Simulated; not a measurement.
**CaIn: electron density at the nuclei under pressure**

```yaml
crystal:
  lattice:
    - [3.84337, 0.00000, 0.00000]
    - [0.00000, 3.84337, 0.00000]
    - [0.00000, 0.00000, 3.84337]
  atoms:
    - { symbol: Ca, position: [0.00000, 0.00000, 0.00000] }
    - { symbol: In, position: [0.50000, 0.50000, 0.50000] }
```

Atom numbers follow the list: Ca1, In2.

The conventional cell has a = 3.843 Å, b = 3.843 Å, c = 3.843 Å, α = 90.00°, β = 90.00°, γ = 90.00°. Ca (atom 1) has 8 In at 3.33 Å as nearest neighbours. In (atom 2) has 8 Ca at 3.33 Å as nearest neighbours.

Structure from Materials Project entry mp-20263 (possibly hypothetical), not relaxed further.

Spin–orbit coupling is left out, though it moves levels of the heavy atoms by tenths of an eV or more.

All numbers below come from an electronic-structure code, DFT, LDA, all-electron PAW with datasets made for the crystal, scalar-relativistic.

Settings: a Γ-centred 9×9×9 k mesh, Fermi–Dirac smearing of 0.05 eV, cutoff 240 eV (chosen by the program for this cell), no spin polarisation.

The contact density is the mean electron density over the nuclear volume; its changes follow the s electrons' response to bonding and compression. Changes below are taken from the unscaled cell, where it is 41014.4 e/Å³ at Ca1, 1.12843e+06 e/Å³ at In2.

| V/V(cell) | P (GPa) | Δρ(0) Ca1 (e/Å³) | Δρ(0) In2 (e/Å³) |
| --- | --- | --- | --- |
| 0.9405 | -1.1 | ? | ? |
| 1.0000 | -3.2 | 0.00 | 0.00 |
| 1.0600 | -4.6 | 0.01 | ? |

Task: Give the missing entry: row "0.9405", column "Δρ(0) In2 (e/Å³)".

Result: -1.24.

Task: What belongs in the row "0.9405", column "Δρ(0) Ca1 (e/Å³)"?

Result: 0.05.

Task: What belongs in the row "1.0600", column "Δρ(0) In2 (e/Å³)"?

Result: 1.88.

The datasets are made afresh for each cell, so very small changes are uncertain.

Cost: 3 timed runs behind this (inputs of 2 atoms) took 4.8 to 9.5 s of wall time each, on one thread (processor not recorded). The program was a development build.
